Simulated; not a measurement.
**Orbital-resolved density of states of LuH₂**

```yaml
crystal:
  lattice:
    - [0.00000, 2.51650, 2.51650]
    - [2.51650, 0.00000, 2.51650]
    - [2.51650, 2.51650, 0.00000]
  atoms:
    - { symbol: Lu, position: [0.00000, 0.00000, 0.00000] }
    - { symbol: H, position: [0.25000, 0.25000, 0.25000] }
    - { symbol: H, position: [0.75000, 0.75000, 0.75000] }
```

Atom numbers follow the list: Lu1, H2, H3.

The cell is COD entry 9009021, as deposited and not checked against the literature; nothing was relaxed.

Spin–orbit coupling is left out, though it moves levels of the heavy atoms by tenths of an eV or more.

Theory: DFT, PBE, all-electron LAPW, scalar-relativistic.

Sampling and basis: a Γ-centred 9×9×9 k mesh, Fermi–Dirac smearing of 0.01 eV, basis error target 1 meV/atom, no spin polarisation.

States per eV for one atom of each kind, in 0.4 eV bins named by their centres, from the Fermi level, projected on a minimal set of Löwdin-orthogonalised atomic shells; orbitals are real harmonics on the Cartesian axes, equal curves share a column, and empty bins are left out, as is all above 3.2 eV, near the top of the computed bands.

Lu1 4f:

```
# E all fz3 fxz2=fyz2 fz(x2-y2) fxyz fx(x2-3y2)=fy(3x2-y2)
-6.7 0.01 0.00 0.00 0.00 0.00 0.00
-6.3 0.03 0.01 0.00 0.00 0.00 0.01
-5.9 0.09 0.03 0.01 0.00 0.00 0.02
-5.5 0.39 0.11 0.04 0.00 0.06 0.07
-5.1 28.52 3.82 4.17 4.38 3.92 4.03
-4.7 4.53 0.82 0.69 0.61 0.22 0.74
-4.3 1.01 0.18 0.07 0.00 0.45 0.12
-3.9 0.25 0.01 0.00 0.00 0.21 0.01
-3.5 0.07 0.00 0.00 0.00 0.06 0.00
-3.1 0.03 0.00 0.00 0.00 0.03 0.00
-2.7 0.01 0.00 0.00 0.00 0.01 0.00
-2.3 0.01 0.00 0.00 0.00 0.01 0.00
```

Lu1 5d:

```
# E all dz2=dx2-y2 dxz=dyz=dxy
-8.3 0.01 0.00 0.00
-7.9 0.02 0.00 0.01
-7.5 0.04 0.00 0.01
-7.1 0.08 0.00 0.02
-6.7 0.19 0.01 0.06
-6.3 0.25 0.01 0.08
-5.9 0.27 0.01 0.09
-5.5 0.45 0.01 0.15
-5.1 0.53 0.01 0.17
-4.7 0.25 0.01 0.08
-4.3 0.66 0.02 0.21
-3.9 0.28 0.00 0.09
-3.5 0.13 0.00 0.04
-3.1 0.08 0.00 0.03
-2.7 0.04 0.00 0.01
-2.3 0.03 0.00 0.01
-1.9 0.12 0.05 0.01
-1.5 0.27 0.13 0.00
-1.1 0.51 0.25 0.00
-0.7 0.63 0.30 0.01
-0.3 0.60 0.27 0.02
0.1 0.56 0.24 0.03
0.5 0.52 0.21 0.04
0.9 0.51 0.18 0.05
1.3 0.47 0.13 0.07
1.7 1.05 0.15 0.25
2.1 1.15 0.26 0.21
2.5 1.56 0.50 0.19
2.9 0.86 0.26 0.11
```

Lu1 6s:

```
# E all
-9.1 0.02
-8.7 0.06
-8.3 0.07
-7.9 0.09
-7.5 0.10
-7.1 0.11
-6.7 0.12
-6.3 0.11
-5.9 0.08
-5.5 0.05
-5.1 0.02
-4.7 0.03
-4.3 0.02
-3.9 0.01
-1.9 0.01
-1.5 0.01
-1.1 0.01
-0.7 0.01
-0.3 0.01
0.1 0.01
0.5 0.01
0.9 0.01
1.3 0.01
1.7 0.01
2.1 0.05
2.5 0.12
2.9 0.05
```

H2 1s:

```
# E all
-9.1 0.01
-8.7 0.03
-8.3 0.04
-7.9 0.06
-7.5 0.07
-7.1 0.10
-6.7 0.16
-6.3 0.19
-5.9 0.20
-5.5 0.28
-5.1 0.47
-4.7 0.13
-4.3 0.56
-3.9 0.24
-3.5 0.08
-3.1 0.05
-2.7 0.03
-2.3 0.02
-1.9 0.02
-1.5 0.01
-1.1 0.01
-0.7 0.01
-0.3 0.01
0.1 0.01
2.5 0.02
2.9 0.02
```

Timing: the run behind this (3 atoms in its input) took 11 s on one thread (processor not recorded). The program was a development build.
